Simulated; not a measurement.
**W: relaxed, then solved by several methods**

Aim: relax W, then solve it with and without frozen cores. The runs shown use PAW, LAPW and crystal datasets. Its runs: relaxed (PAW); the reference run (LAPW, PAW and crystal datasets).

Computed with an electronic-structure code (DFT r²SCAN, with the methods named in each step, unless a step's input says otherwise).

**1. The starting structure**

The structure is cubic, space group Im-3m (No. 229). The conventional cell has a = 3.165 Å, b = 3.165 Å, c = 3.165 Å, α = 90.00°, β = 90.00°, γ = 90.00°. W (site symmetry m-3m) is surrounded by 8 W at 2.74 Å.

As a file:

```
CELL_PARAMETERS angstrom
-1.58234 1.58234 1.58234
1.58234 -1.58234 1.58234
1.58234 1.58234 -1.58234
ATOMIC_POSITIONS crystal
W 0.00000 0.00000 0.00000
```

**2. Relaxed, PAW**

input.yaml reads:

```yaml
crystal:
  lattice:
    - [-1.582345, 1.582345, 1.582345]
    - [1.582345, -1.582345, 1.582345]
    - [1.582345, 1.582345, -1.582345]
  atoms:
    - { symbol: W, position: [0.0, 0.0, 0.0] }
kpoints:
  mp_grid: { grid: [22, 22, 22] }
scf:
  occupations: { method: fermi_dirac, width: 0.05 }
hamiltonian:
  xc: r2scan
  pseudopotentials: { kind: paw }
output:
  forces: true
  stress: true
relax:
  f_tol: 0.003
  max_steps: 80
  cell: {}
```

Run with:

```sh
$ dft run input.yaml --threads 1 --pin off --max-ram 3072MiB --backend cpu --events-out ev --progress --plain --runs-dir out
```

Output:

```text
Engine: dft
Pseudopotentials: kind: paw
Pseudopotential: W, paw, valence charge 14, recommended cutoff 500 eV (meta_gga)
Functional definition: r2SCAN
  parameter k0 = 0.174
  parameter k1 = 0.065
  parameter a1 = 4.9479
  exchange = r2scan_x(k0 = k0, k1 = k1, a1 = a1)
  correlation = r2scan_c
Crystal: 1 atoms, lattice volume = 15.848 Å³
Basis set: ecut = 500 eV, 381 PW (Γ), exchange–correlation on 80×80×80 points (64 copies of the dense FFT grid, shifted against one another)
Bands: 11, of which v1, the nominal top of the filled ones, is band 7 counted from 1 (6 counted from 0)
Symmetry: 48 space group operations
Space group: Im-3m (ITA 229), of the structure as read, at distance tolerance 2.5e-5 Å
k-points: 328 of 10648
Non-local potential: W, projectors of the file, l = 0: 3, l = 1: 2, l = 2: 2, l = 3: 1
PAW form: soft (Blöchl's): semilocal exchange-correlation on the pseudo side does not see the compensation charge
PAW frozen core: W, regenerated for the run's functional (the file was generated under x = pbe(κ = 0.804, μ = 0.2195149727645171), c = pbe(β = 0.06672455060314922))
PAW one-centre angular grid: W, 590 points (default); XC on 160 Gauss nodes
Initial density: superposition of atomic densities (neutral atoms: chi_scale 0, normalization atom), corrected by the library's trained network
Initial wavefunctions: pseudopotential atomic-orbital guess
Functional: x = r2scan, c = r2scan; τ floored in thin density (d = 2e-4 eV/Å³)
SCF iter   1: F=—  HF=-10397.281316 eV  |F-HF|=—  |Δ(HF+E_count)|=         —  Δρ=6.30e-3  dr2=1.94e-3  dr2_τ=5.28e-2  ethr=1.77e-3  ⟨swp⟩=5.4  Hψ=21862  notcnv=0
preconditioner: auto → none  [metal: Δε(μ)=0.044 eV  Ē_g=9.532 eV  σ=0.050 eV  W_gap=0.21  n_scr=0 (ndim 8)  ℏωp=22.8 eV  f_vac=0.000  D(μ)=0.45/eV (n_scr^D=0)]
SCF iter   2: F=—  HF=-10397.298527 eV  |F-HF|=—  |Δ(HF+E_count)|=   1.72e-2  Δρ=3.68e-3  dr2=4.87e-4  dr2_τ=1.23e-4  ethr=1.39e-5  ⟨swp⟩=2.1  Hψ=9403  notcnv=0  defer=14
SCF iter   3: F=—  HF=-10397.299134 eV  |F-HF|=—  |Δ(HF+E_count)|=   6.07e-4  Δρ=6.69e-4  dr2=1.82e-5  dr2_τ=1.32e-5  ethr=3.48e-6  ⟨swp⟩=2.6  Hψ=5473  notcnv=0  defer=14
SCF iter   4: F=—  HF=-10397.299148 eV  |F-HF|=—  |Δ(HF+E_count)|=   1.40e-5  Δρ=6.61e-5  dr2=1.75e-7  dr2_τ=1.86e-7  ethr=1.30e-7  ⟨swp⟩=2.6  Hψ=5758  notcnv=0  defer=14
iter 5 did not close the SCF: its close was put off for the readings that it lacked (scf_convergence_deferred on its scf_iter line)
SCF iter   5: F=-10397.299148 eV  HF=-10397.299148 eV  |F-HF|=7.21e-9  |Δ(HF+E_count)|=   4.85e-8  Δρ=9.54e-6  dr2=2.89e-9  dr2_τ=2.90e-9  ethr=1.25e-9  ⟨swp⟩=2.7  Hψ=5927  notcnv=0  defer=14
SCF iter   6: F=-10397.299148 eV  HF=-10397.299148 eV  |F-HF|=3.20e-10  |Δ(HF+E_count)|=   7.99e-9  Δρ=2.05e-6  dr2=1.80e-10  dr2_τ=7.77e-11  ethr=2.07e-11  ⟨swp⟩=2.0  Hψ=12251  notcnv=0
SCF 1 converged in 6 iterations: F = -10397.299148 eV  dr2 = 1.80e-10
relax step   1: F+E_penalty+E_count = -10397.29914837 eV  Δ(F+E_penalty+E_count) = +0.000e0 eV  max|allowed force component| = 0.000e0 eV/Å  Δτ_max = 0.0000 Å  P = +1.335 GPa  Ω = 15.848 Å³  (6 SCF iters, dr2 threshold 1.00e-7 eV, accepted)
Crystal: 1 atoms, lattice volume = 16.098 Å³
Initial density: handed on by an earlier stage of this run
Initial wavefunctions: those handed on with the density
iter 1 solved again at ethr=2.81e-7 eV; its pass at ethr=3.10e-3 eV (dr2=3.93e-5 eV) is discarded
SCF iter   1: F=—  HF=-10397.292084 eV  |F-HF|=—  |Δ(HF+E_count)|=         —  Δρ=4.92e-4  dr2=1.36e-5  dr2_τ=4.98e-3  ethr=2.81e-7  ⟨swp⟩=2.3  Hψ=26172  notcnv=0
preconditioner: auto → none  [metal: Δε(μ)=0.036 eV  Ē_g=9.381 eV  σ=0.050 eV  W_gap=0.17  n_scr=0 (ndim 8)  ℏωp=22.7 eV  f_vac=0.000  D(μ)=0.42/eV (n_scr^D=0)]
SCF iter   2: F=—  HF=-10397.297134 eV  |F-HF|=—  |Δ(HF+E_count)|=   5.05e-3  Δρ=4.11e-4  dr2=7.90e-6  dr2_τ=2.75e-6  ethr=9.74e-8  ⟨swp⟩=3.1  Hψ=7597  notcnv=0
SCF iter   3: F=—  HF=-10397.297150 eV  |F-HF|=—  |Δ(HF+E_count)|=   1.58e-5  Δρ=1.95e-4  dr2=1.78e-6  dr2_τ=5.42e-7  ethr=5.65e-8  ⟨swp⟩=2.9  Hψ=6095  notcnv=0
SCF iter   4: F=-10397.297153 eV  HF=-10397.297153 eV  |F-HF|=4.37e-8  |Δ(HF+E_count)|=   3.59e-6  Δρ=2.62e-5  dr2=3.80e-8  dr2_τ=2.82e-8  ethr=7.14e-10  ⟨swp⟩=3.5  Hψ=15075  notcnv=0
SCF 2 converged in 4 iterations: F = -10397.297153 eV  dr2 = 3.80e-8
relax step   2: F+E_penalty+E_count = -10397.29715340 eV  Δ(F+E_penalty+E_count) = +1.995e-3 eV  max|allowed force component| = 0.000e0 eV/Å  Δτ_max = 0.0000 Å  P = -3.651 GPa  Ω = 16.098 Å³  energy of the carried Pulay correction = -1.322e-4 eV  (4 SCF iters, dr2 threshold 1.00e-7 eV, rejected (line search))
Crystal: 1 atoms, lattice volume = 15.914 Å³
iter 1 solved again at ethr=1.45e-7 eV; its pass at ethr=3.10e-3 eV (dr2=2.04e-5 eV) is discarded
SCF iter   1: F=—  HF=-10397.296792 eV  |F-HF|=—  |Δ(HF+E_count)|=         —  Δρ=3.67e-4  dr2=8.32e-6  dr2_τ=2.64e-3  ethr=1.45e-7  ⟨swp⟩=2.4  Hψ=26315  notcnv=0
preconditioner: auto → none  [metal: Δε(μ)=0.042 eV  Ē_g=9.503 eV  σ=0.050 eV  W_gap=0.20  n_scr=0 (ndim 8)  ℏωp=22.8 eV  f_vac=0.000  D(μ)=0.43/eV (n_scr^D=0)]
SCF iter   2: F=—  HF=-10397.299375 eV  |F-HF|=—  |Δ(HF+E_count)|=   2.58e-3  Δρ=2.89e-4  dr2=3.93e-6  dr2_τ=1.51e-6  ethr=5.94e-8  ⟨swp⟩=3.1  Hψ=6802  notcnv=0
SCF iter   3: F=—  HF=-10397.299381 eV  |F-HF|=—  |Δ(HF+E_count)|=   6.59e-6  Δρ=1.50e-4  dr2=1.03e-6  dr2_τ=3.35e-7  ethr=2.81e-8  ⟨swp⟩=2.7  Hψ=5990  notcnv=0
SCF iter   4: F=—  HF=-10397.299384 eV  |F-HF|=—  |Δ(HF+E_count)|=   2.31e-6  Δρ=5.79e-6  dr2=2.16e-9  dr2_τ=1.23e-9  ethr=7.36e-9  ⟨swp⟩=2.0  Hψ=5876  notcnv=0
SCF iter   5: F=—  HF=-10397.299384 eV  |F-HF|=—  |Δ(HF+E_count)|=   1.12e-9  Δρ=2.96e-6  dr2=5.32e-10  dr2_τ=9.46e-11  ethr=1.54e-11  ⟨swp⟩=2.9  Hψ=6160  notcnv=0
SCF iter   6: F=—  HF=-10397.299384 eV  |F-HF|=—  |Δ(HF+E_count)|=  8.51e-10  Δρ=6.34e-7  dr2=3.91e-11  dr2_τ=4.78e-12  ethr=3.80e-12  ⟨swp⟩=2.8  Hψ=5980  notcnv=0
SCF iter   7: F=-10397.299384 eV  HF=-10397.299384 eV  |F-HF|=1.09e-11  |Δ(HF+E_count)|=  1.09e-11  Δρ=3.50e-7  dr2=8.67e-12  dr2_τ=2.13e-12  ethr=1.00e-12  ⟨swp⟩=5.8  Hψ=13376  notcnv=0
SCF 3 converged in 7 iterations: F = -10397.299384 eV  dr2 = 8.67e-12
relax step   3: F+E_penalty+E_count = -10397.29938373 eV  Δ(F+E_penalty+E_count) = -2.354e-4 eV  max|allowed force component| = 0.000e0 eV/Å  Δτ_max = 0.0000 Å  P = -0.023 GPa  Ω = 15.914 Å³  energy of the carried Pulay correction = -3.520e-5 eV  (7 SCF iters, accepted)
Basis set: ecut = 500 eV, 381 PW (Γ), exchange–correlation on 96×96×96 points (64 copies of the dense FFT grid, shifted against one another)
Initial wavefunctions: pseudopotential atomic-orbital guess (no wavefunctions were taken with the density)
iter 1 solved again at ethr=1.37e-8 eV; its pass at ethr=3.10e-3 eV (dr2=1.92e-6 eV) is discarded
SCF iter   1: F=—  HF=-10397.299419 eV  |F-HF|=—  |Δ(HF+E_count)|=         —  Δρ=1.33e-5  dr2=3.01e-9  dr2_τ=3.83e-8  ethr=1.37e-8  ⟨swp⟩=3.3  Hψ=31398  notcnv=0
preconditioner: auto → none  [metal: Δε(μ)=0.040 eV  Ē_g=9.499 eV  σ=0.050 eV  W_gap=0.19  n_scr=0 (ndim 8)  ℏωp=22.8 eV  f_vac=0.000  D(μ)=0.43/eV (n_scr^D=0)]
SCF iter   2: F=—  HF=-10397.299419 eV  |F-HF|=—  |Δ(HF+E_count)|=   4.74e-9  Δρ=6.61e-6  dr2=7.49e-10  dr2_τ=1.17e-9  ethr=2.15e-11  ⟨swp⟩=3.0  Hψ=5956  notcnv=0
SCF iter   3: F=—  HF=-10397.299419 eV  |F-HF|=—  |Δ(HF+E_count)|=  7.73e-10  Δρ=4.58e-7  dr2=2.58e-11  dr2_τ=5.40e-12  ethr=5.35e-12  ⟨swp⟩=2.2  Hψ=5554  notcnv=0
SCF iter   4: F=-10397.299419 eV  HF=-10397.299419 eV  |F-HF|=5.46e-12  |Δ(HF+E_count)|=  1.46e-11  Δρ=1.96e-7  dr2=2.45e-12  dr2_τ=5.82e-13  ethr=1.00e-12  ⟨swp⟩=5.8  Hψ=13287  notcnv=0
SCF 4 converged in 4 iterations: F = -10397.299419 eV  dr2 = 2.45e-12
relax step   4: F+E_penalty+E_count = -10397.29941875 eV  Δ(F+E_penalty+E_count) = -3.502e-5 eV  max|allowed force component| = 0.000e0 eV/Å  Δτ_max = 0.0000 Å  P = -0.022 GPa  Ω = 15.914 Å³  stress off target by 2.16e-2 GPa  SCF on the basis re-selected at this cell (its energy is not comparable with the rows above)  (4 SCF iters)
basis re-selected at this cell: Δ(F+E_penalty+E_count) = -3.502e-5 eV, ΔP = +0.001 GPa vs the last step (what re-selecting the basis moved, of the pressure what is left beyond the Pulay correction that the steps carried, after the strain that the cell walked since its last selection, with what the two solves' SCF thresholds leave and, on support functions, any second-order correction that the steps lacked; it is no measure of the basis error at this ecutwfc). The dense FFT grid was sized anew with the basis: this SCF ran on 24×24×24 points, the steps before it on 20×20×20, so part of this shift can come from that change (see relax.cell in the input reference). This SCF's stress stands 2.16e-2 GPa from its target on what of the cell is left free (relax.cell.stress_tol is 5.00e-2 GPa) and its largest allowed force component is 0.00e0 eV/Å (relax.f_tol is 3.00e-3 eV/Å): within both
SCF converged after 4 iterations
Free energy (F): -10397.299419 eV
Harris-Foulkes:  -10397.299419 eV  (|F-HF|=5.46e-12)
Internal energy: -10397.295874 eV  (E = F + TS)
E sigma→0 (E₀):  -10397.297647 eV
Entropy (-TS):   -0.003544 eV (-3.544 meV/atom)
Fermi energy:    22.346276 eV
--- Per-component energies (eV) ---
  E_band       = -97.352145
  E_kinetic    = 450.725089
  E_local      = -601.929686  (includes V_loc(G=0)·N_el)
  E_nonlocal   = 0.940158
  E_hartree    = 216.324002
  E_xc         = -249.139837
  E_vxc        = -260.007161  (∫ρ·V_xc dr)
  E_paw        = -8593.117143  (= ΣΔE_a)
  E_vpaw       = -133.132565  (= ΣTr[D̂ρ^β])
  E_aug_tail   = -0.000056  (compensation charges beyond the density's cutoff)
  E_vtau       = 13.404045  (kinetic-family band-sum trace: ∫τ·v_τ [+ j·A + Jᵃ·Aᵃ] dr)
  E_ewald      = -1620.510451
  E_core_change = -0.587949  (= ΣΔE_core)
  E_smearing   = -0.003544  (= −TS)
  E_closure    = 0.000000  (closes the sum)
  Σ components = -10397.299419   (vs F -10397.299419, Δ=0.00e0)
--- Forces (eV/Å), atoms counted from 1 ---
  atom   1  W      0.00000000     0.00000000     0.00000000
  max |Σ_I F_I| component: 9.24e-33 eV/Å
--- Stress (GPa, compression-positive) ---
       -0.021563       0.000000       0.000000
        0.000000      -0.021563      -0.000000
        0.000000       0.000000      -0.021563
  P = ⅓ Tr σ = -0.0216 GPa (-0.216 kbar)
--- Relaxed structure (3 steps of the walk, 2 accepted, 1 SCFs on fresh bases) ---
  F+E_penalty+E_count = -10397.29941875 eV   max|allowed force component| = 0.000e0 eV/Å   (the final SCF, on the basis selected at the relaxed cell)
  cell:  # Å, volume = 15.9139 Å³
    - [-1.5845500422350305, 1.5845500422350305, 1.5845500422350305]
    - [1.5845500422350305, -1.5845500422350305, 1.5845500422350305]
    - [1.5845500422350305, 1.5845500422350305, -1.5845500422350305]
  atoms:
    - { symbol: W, position: [0.0, 0.0, 0.0] }
```

Wall time 36 s (1 thread of Intel Xeon Platinum 8259CL at 2.50GHz (Skylake/Cascade Lake), shared host); peak memory 0.57 GiB.

Step by step:

| step | energy from step 1 (eV/cell) | largest force component (eV/Å) | pressure (GPa) | volume (Å³) |
| --- | --- | --- | --- | --- |
| 1 | 0.0000 | 0.0000 | 1.33 | 15.85 |
| 2x | 0.0020 | 0.0000 | -3.65 | 16.10 |
| 3 | -0.0002 | 0.0000 | -0.02 | 15.91 |
| 4 | -0.0003 | 0.0000 | -0.02 | 15.91 |

Step 1 is the start. Step 4 repeats the geometry before on a plane-wave basis chosen anew for that cell, so the energy can jump there without any move; the table keeps such jumps. 1 step was tried and not accepted (marked x).

| input's cell | before | after | change |
| --- | --- | --- | --- |
| a (Å) | 2.741 | 2.745 | +0.1 % |
| b (Å) | 2.741 | 2.745 | +0.1 % |
| c (Å) | 2.741 | 2.745 | +0.1 % |
| volume (Å³/atom) | 15.85 | 15.91 | +0.4 % |

**3. The relaxed cell, LAPW**

input.yaml reads:

```yaml
crystal:
  lattice:
    - [-1.5845500422, 1.5845500422, 1.5845500422]
    - [1.5845500422, -1.5845500422, 1.5845500422]
    - [1.5845500422, 1.5845500422, -1.5845500422]
  atoms:
    - { symbol: W, position: [0.0, 0.0, 0.0] }
kpoints:
  mp_grid: { grid: [22, 22, 22] }
scf:
  occupations: { method: fermi_dirac, width: 0.05 }
hamiltonian:
  xc: r2scan
  pseudopotentials: { kind: all_electron, lapw: { basis_error: 0.0005 } }
output:
  forces: true
  stress: true
  eigenvalues: true
```

Run with:

```sh
$ dft run input.yaml --threads 1 --pin off --max-ram 3072MiB --backend cpu --events-out ev --progress --plain --runs-dir out
```

Output, shortened:

```text
LAPW: plane waves up to 8.990 Å⁻¹, error target 5.0e-4 eV per atom; small_component_spin mean_spin; W in spheres of 1.372 Å, 44 of its electrons in bands, Dirac shells []
[...]
Pseudopotentials: kind: all_electron
Pseudopotential: W, LAPW, valence charge 44, Koelling and Harmon's equation, gaussian nucleus
Functional definition: r2SCAN
[...]
Crystal: 1 atoms, lattice volume = 15.914 Å³
Basis set: ecut = 307.95098220376406 eV, 201 PW (Γ), exchange–correlation at level 3
Bands: 27, of which v1, the nominal top of the filled ones, is band 22 counted from 1 (21 counted from 0)
Symmetry: 48 space group operations
Space group: Im-3m (ITA 229), of the structure as read, at distance tolerance 2.5e-5 Å
k-points: 328 of 10648
[...]
SCF iter   1: F=—  HF=-439250.928083 eV  |F-HF|=—  |Δ(HF+E_count)|=         —  Δρ=3.43e-2  dr2=9.67e-2  dr2_τ=1.01e0  ethr=2.19e-4  ⟨swp⟩=2.9  Hψ=54793  notcnv=0
[...]
the basis was enlarged: its passes take 4.0 MiB over the memory plan, 1 of 1 planned eigensolver slots
[...]
SCF iter   9: F=-439250.912611 eV  HF=-439250.912611 eV  |F-HF|=1.05e-9  |Δ(HF+E_count)|=   3.06e-8  Δρ=5.81e-6  dr2=2.94e-9  dr2_τ=1.03e-8  ethr=1.07e-10  ⟨swp⟩=3.0  Hψ=26558  notcnv=0
[...]
SCF converged after 9 iterations
Free energy (F): -439250.912611 eV
[...]
E sigma→0 (E₀):  -439250.910841 eV
Entropy (-TS):   -0.003539 eV (-3.539 meV/atom)
Fermi energy:    28.848479 eV
[...]
--- Forces (eV/Å), atoms counted from 1 ---
  atom   1  W     -0.00000000    -0.00000000     0.00000000
[...]
--- Stress (GPa, compression-positive) ---
        0.024489      -0.000000       0.000000
       -0.000000       0.024489       0.000000
        0.000000       0.000000       0.024489
  P = ⅓ Tr σ = 0.0245 GPa (0.245 kbar)
--- Band table (eV; the first three rows and the last of 328) ---
[...]
```

Run time: 72 s. Hardware: 1 thread of Intel Xeon Platinum 8259CL at 2.50GHz (Skylake/Cascade Lake), shared host; peak memory 0.77 GiB.

This run gives: pressure 0.02 GPa; no gap.

**4. The relaxed cell, PAW**

input.yaml, as its differences from that of step 3:

```diff
@@ -13,3 +13,3 @@
   xc: r2scan
-  pseudopotentials: { kind: all_electron, lapw: { basis_error: 0.0005 } }
+  pseudopotentials: { kind: paw }
 output:
```

Run with:

```sh
$ dft run input.yaml --threads 1 --pin off --max-ram 3072MiB --backend cpu --events-out ev --progress --plain --runs-dir out
```

Output, shortened:

```text
[...]
Pseudopotentials: kind: paw
Pseudopotential: W, paw, valence charge 14, recommended cutoff 500 eV (meta_gga)
Functional definition: r2SCAN
[...]
Crystal: 1 atoms, lattice volume = 15.914 Å³
Basis set: ecut = 500 eV, 381 PW (Γ), exchange–correlation on 96×96×96 points (64 copies of the dense FFT grid, shifted against one another)
Bands: 11, of which v1, the nominal top of the filled ones, is band 7 counted from 1 (6 counted from 0)
Symmetry: 48 space group operations
Space group: Im-3m (ITA 229), of the structure as read, at distance tolerance 2.5e-5 Å
k-points: 328 of 10648
[...]
SCF iter   1: F=—  HF=-10397.281949 eV  |F-HF|=—  |Δ(HF+E_count)|=         —  Δρ=6.29e-3  dr2=1.93e-3  dr2_τ=5.21e-2  ethr=1.77e-3  ⟨swp⟩=5.4  Hψ=21837  notcnv=0
[...]
SCF iter   6: F=-10397.299419 eV  HF=-10397.299419 eV  |F-HF|=2.89e-10  |Δ(HF+E_count)|=   7.55e-9  Δρ=1.88e-6  dr2=1.51e-10  dr2_τ=6.77e-11  ethr=1.92e-11  ⟨swp⟩=2.2  Hψ=12468  notcnv=0
[...]
SCF converged after 6 iterations
Free energy (F): -10397.299419 eV
[...]
E sigma→0 (E₀):  -10397.297647 eV
Entropy (-TS):   -0.003544 eV (-3.544 meV/atom)
Fermi energy:    22.346275 eV
[...]
--- Forces (eV/Å), atoms counted from 1 ---
  atom   1  W     -0.00000000    -0.00000000     0.00000000
[...]
--- Stress (GPa, compression-positive) ---
       -0.021518       0.000000      -0.000000
       -0.000000      -0.021518      -0.000000
        0.000000       0.000000      -0.021518
  P = ⅓ Tr σ = -0.0215 GPa (-0.215 kbar)
--- Band table (eV; the first three rows and the last of 328) ---
  k-point 0: bands = ["-53.6747", "-16.5857", "-16.5857", "-16.5857", "12.2732", "21.0801", "21.0801", "21.0801", "24.9038", "24.9038", "37.5167"]
[...]
```

Wall time 10 s (1 thread of Intel Xeon Platinum 8259CL at 2.50GHz (Skylake/Cascade Lake), shared host); peak memory 0.54 GiB.

In short: pressure -0.02 GPa; no gap.

**5. The relaxed cell, crystal datasets**

input.yaml, as its differences from that of step 4:

```diff
@@ -13,3 +13,3 @@
   xc: r2scan
-  pseudopotentials: { kind: paw }
+  pseudopotentials: { kind: all_electron, datasets: crystal }
 output:
```

Run with:

```sh
$ dft run input.yaml --threads 1 --pin off --max-ram 3072MiB --backend cpu --events-out ev --progress --plain --runs-dir out
```

Output, shortened:

```text
[...]
Pseudopotentials: kind: all_electron
Pseudopotential: W, paw, valence charge 28, recommended cutoff 460 eV (normal), Koelling and Harmon's equation, gaussian nucleus
Functional definition: r2SCAN
[...]
Crystal: 1 atoms, lattice volume = 15.914 Å³
Basis set: ecut = 460 eV, 369 PW (Γ), exchange–correlation on 81×81×81 points (27 copies of the dense FFT grid, shifted against one another)
Bands: 18, of which v1, the nominal top of the filled ones, is band 14 counted from 1 (13 counted from 0)
Symmetry: 48 space group operations
Space group: Im-3m (ITA 229), of the structure as read, at distance tolerance 2.5e-5 Å
k-points: 328 of 10648
[...]
SCF iter   1: F=—  HF=-439251.188386 eV  |F-HF|=—  |Δ(HF+E_count)|=         —  Δρ=9.76e-2  dr2=1.57e0  dr2_τ=2.69e-2  ethr=5.63e-3  ⟨swp⟩=2.1  Hψ=29101  notcnv=0
[...]
Past the cutoffs: a stress includes 0.0074 GPa for waves and charges beyond them, in addition to the slope of what the spheres take
In the spheres:  the bands' charges fall short by 5.0e-6 e at most (sound up to 1e-3)
Fermi energy:    28.848314 eV
[...]
  The terms above E_closure are by the made datasets' own strengths, without shells solved beside the bands.
--- Forces (eV/Å), atoms counted from 1 ---
  atom   1  W      0.00000000    -0.00000000     0.00000000
[...]
--- Stress (GPa, compression-positive) ---
        0.011514       0.000000       0.000000
        0.000000       0.011514      -0.000000
        0.000000       0.000000       0.011514
  P = ⅓ Tr σ = 0.0115 GPa (0.115 kbar)
--- Band table (eV; the first three rows and the last of 328) ---
  k-point 0: bands = ["-47.1815", "-10.0868", "-10.0868", "-10.0868", "0.0808", "0.0808", "0.0808", "0.1072", "0.1072", "0.1072", "0.1774", "18.7699", "27.5813", "27.5813", "27.5813", "31.4093", "31.4093"]
[...]
```

Wall time 81 s (1 thread of Intel Xeon Platinum 8259CL at 2.50GHz (Skylake/Cascade Lake), shared host); peak memory 0.98 GiB.

In short: pressure 0.01 GPa; no gap.

**6. All runs together**

```
                           run  pressure (GPa)  SCF cycles, all passes  time
            Relaxed cell, LAPW            0.02                       9  72 s
             Relaxed cell, PAW           -0.02                       6  10 s
Relaxed cell, crystal datasets            0.01                      13  81 s
```

**7. Results**

```
             quantity                  value
volume, relaxed (PAW)  15.914 Å³/atom, Im-3m
           gap (LAPW)                   none
```

Relaxing changes the volume by +0.4 %, to 15.91 Å³/atom. Bands cross the Fermi level: the crystal is a metal at this level. PAW lies -0.05 GPa from LAPW in pressure. Spin-orbit coupling is left out, though the cell holds W; in elements this heavy it can shift bands and gaps by tenths of an eV.
